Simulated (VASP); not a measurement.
Crystal: TaF3.

```
Ta F
1.0
     3.90120    0.00000    0.00000
     0.00000    3.90120    0.00000
     0.00000    0.00000    3.90120
Ta F
1 3
Direct
  0.00000 0.00000 0.00000
  0.00000 0.00000 0.50000
  0.00000 0.50000 0.00000
  0.50000 0.00000 0.00000
```

* Program: VASP 6.6.1
* Task: relaxation of cell and atoms
* Functional: vdW-DF2
* Potentials or basis: VASP PAW PBE potentials, release 64 (Ta_pv, F)
* Cutoff: 600 eV
* k mesh: 7 × 7 × 7
* Occupations: fermi-dirac, width 0.05 eV
* Spin: no spin polarisation

At the start: pressure 33.3 GPa; volume 14.84 Å³/atom.

Question: How do energy, volume and symmetry change on relaxing?

Answer: Over 4 steps the energy falls by 301.9 meV/atom and the volume is 18.38 Å³/atom (+23.9 %); space group Pm-3m (No. 221, to 0.05 Å).

Step by step:
| step | energy change (eV) | largest force (eV/Å) | pressure (GPa) | volume (Å³) |
| --- | --- | --- | --- | --- |
| 1 | 0.0000 | 0.0000 | 33.27 | 59.37 |
| 2 | -0.3795 | 0.0000 | -13.90 | 89.99 |
| 3 | -1.2071 | 0.0000 | -0.47 | 73.85 |
| 4 | -1.2076 | 0.0000 | -0.06 | 73.54 |

Final structure:
```
Ta F
1.0
     4.18958    0.00000    0.00000
     0.00000    4.18958    0.00000
     0.00000    0.00000    4.18958
Ta F
1 3
Direct
  0.00000 0.00000 0.00000
  0.00000 0.00000 0.50000
  0.00000 0.50000 0.00000
  0.50000 0.00000 0.00000
```

Caveat: the volume moved by over 15 % at a fixed basis, so the end points are rough; the PAW data sets were made with another functional, which shifts forces and pressure a little; the volume moved by +24 % from the deposited cell, more than functionals usually miss.

The vdW-DF2 cell relaxation behind this (4 atoms in its input) took 3.3 min of wall time on one MPI rank of Intel Xeon Platinum 8488C (Sapphire Rapids). Launch command: `mpirun -np 1 vasp_std > vasp.out`. The host was shared with other jobs, which can slow a run.
